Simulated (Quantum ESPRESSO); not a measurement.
Crystal: InRh.

```
In Rh
1.0
     3.19600    0.00000    0.00000
     0.00000    3.19600    0.00000
     0.00000    0.00000    3.19600
In Rh
1 1
Direct
  0.50000 0.50000 0.50000
  0.00000 0.00000 0.00000
```

Base run:

- Program: Quantum ESPRESSO 7.5
- Functional: PBEsol
- Potentials or basis: PseudoDojo 0.4.1 SR PBEsol standard
- Cutoff: 1197 eV
- Density cutoff: 4789 eV
- k mesh: 8 × 8 × 8
- Occupations: fermi-dirac, width 0.05 eV
- Spin: no spin polarisation

Its results: band gap on the k mesh none (metal or under the smearing width); pressure -0.6 GPa.

Task: The run is repeated on the same cell with these changes: potentials or basis from PseudoDojo 0.4.1 SR PBEsol standard to GBRV 1.5 PBEsol; cutoff from 1197 eV to 762 eV; density cutoff from 4789 eV to 6095 eV; valence electrons from 30 to 28. What comes out?

Result: Band gap on the k mesh none (metal or under the smearing width); pressure -1.8 GPa.

Not every run made on this cell is shown here.

Timing: of two timed runs behind this (PBEsol band structure; inputs of 2 atoms), the shorter took 48 s of wall time and the longer 49 s, on 2 MPI ranks of Arm Neoverse N1 or Arm Neoverse V2. The hosts were shared, so the times are rough.
